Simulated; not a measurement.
# Computed properties of Ta$_{2}$C

```
Ta C
1.0
     3.10590    0.00000    0.00000
    -1.55295    2.68979    0.00000
     0.00000    0.00000    4.94640
Ta C
2 1
Direct
  0.33333 0.66667 0.25201
  0.66667 0.33333 0.74799
  0.00000 0.00000 0.00000
```

Atoms are numbered in the order listed.

The conventional cell has a = 3.106 Å, b = 3.106 Å, c = 4.946 Å, α = 90.00°, β = 90.00°, γ = 120.00°. Around Ta (atom 1) lie 3 C at 2.18 Å. Around C (atom 3) lie 6 Ta at 2.18 Å.

The cell is a measured one (Crystallography Open Database entry 8101059); the temperature and pressure of the measurement aren't taken into account, and nothing was relaxed.

Spin–orbit coupling is left out, though it moves levels of the heavy atoms by tenths of an eV or more.

Methods: DFT, PBE, all-electron LAPW, scalar-relativistic; DFT, PBE, PAW with the program's default frozen-core files, scalar-relativistic.

For LAPW: a Γ-centred 15×15×8 k mesh, Fermi–Dirac smearing of 0.03 eV, basis error target 1 meV/atom, no spin polarisation. PAW takes a cutoff of 420 eV at this cell. The runs share mesh, smearing and spin set-up. Values come from LAPW unless marked.

```yaml
Löwdin_charges_with_0.18_e_of_the_cell_spilling_out_of_the_atomic_basis_so_their_sizes_and_signs_hang_on_that_basis: Ta1 0.45, C3 -0.73 e
Largest_force: 0.250 eV/Å on Ta1
Band_gap: "none: bands cross the Fermi level, a metal"
Bader_charges_from_the_PAW_run: Ta1 +0.96, C3 -1.92 e
Volume_per_atom: 13.77 Å³
```

(1) Predict this quantity. Stress xx, yy, zz (compression positive).

(2) Density of states at the Fermi level (0.2 eV bin): what does the calculation give?

(3) Pressure at this cell: what does the calculation give?

## Answers

(1) 4.17, 4.17, 3.68 GPa.

(2) 0.47 states/eV per cell.

(3) 40.0 kbar.

Timing: of two timed runs behind this (inputs of 3 atoms), the shorter needed 34 s of wall time and the longer 1.8 min, on one thread (processor not recorded). Launch command: `dft run input.yaml --threads 1 --pin off --max-ram 3072MiB --backend cpu --events-out ev --progress --plain --runs-dir out`. The program was a development build.
